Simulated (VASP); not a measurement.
Runs of VASP 6.6.1 on TiSe2. The structure is trigonal, space group P-3m1 (No. 164). The conventional cell has a = 3.536 Å, b = 3.536 Å, c = 6.004 Å, α = 90.00°, β = 90.00°, γ = 120.00°. Se (site symmetry 3m) is surrounded by 3 Ti at 2.55 Å. Ti (site symmetry -3m) is surrounded by 6 Se at 2.55 Å. 

| task | potentials or basis | cell | cutoff (eV) | smearing | gap on the mesh (eV) | pressure (GPa) | relaxed volume (Å³/atom) | largest force (eV/Å) |
| --- | --- | --- | --- | --- | --- | --- | --- | --- |
| relaxation of cell and atoms | VASP PAW PBE potentials, release 54 (Se, Ti) | relaxed | 580 | fermi-dirac 0.05 eV | none | 0.0 | 23.96 | - |
| band structure | VASP PAW PBE potentials, release 54 (Se, Ti_sv) | as given | 520 | fermi-dirac 0.05 eV | - | 1.5 | - | 0.09 |
| relaxation of cell and atoms | VASP PAW PBE potentials, release 54 (Se, Ti_sv) | relaxed | 600 | fermi-dirac 0.05 eV | none | 0.0 | (a) | 0.01 |
| single point | VASP PAW PBE potentials, release 64 (Se, Ti_sv) | as given | 520 | gaussian 0.029 eV | none | 1.5 | - | 0.09 |

Alike in all rows: level PBE; no spin polarisation; k mesh 9 × 9 × 5.

**Question.** Estimate the missing entries.

**Answer.** (a) 24.05.

Caveats: this functional lacks dispersion, which binds the layers, so the pressure and a relaxed spacing across them are unreliable; the volume moved by +11 % from the deposited cell, more than functionals usually miss (some runs).

A k mesh can miss the band edges, and the runs leave out spin-orbit coupling on Se.

A gap of «none» marks a metal or a gap under the smearing width.

The runs don't all hold the same shells in valence.

Wall time of the runs with 3 atoms in the input: PBE band structure, 54 s; PBE single point, 64 s; PBE cell relaxation (2 runs), 4.8 to 9.7 min each. They ran on one MPI rank of Intel Xeon 6975P-C (Granite Rapids). Launch command: `mpirun -np 1 vasp_std > vasp.out`. The times give a sense of scale, and aren't a controlled comparison. The hosts were shared, so the times are rough.
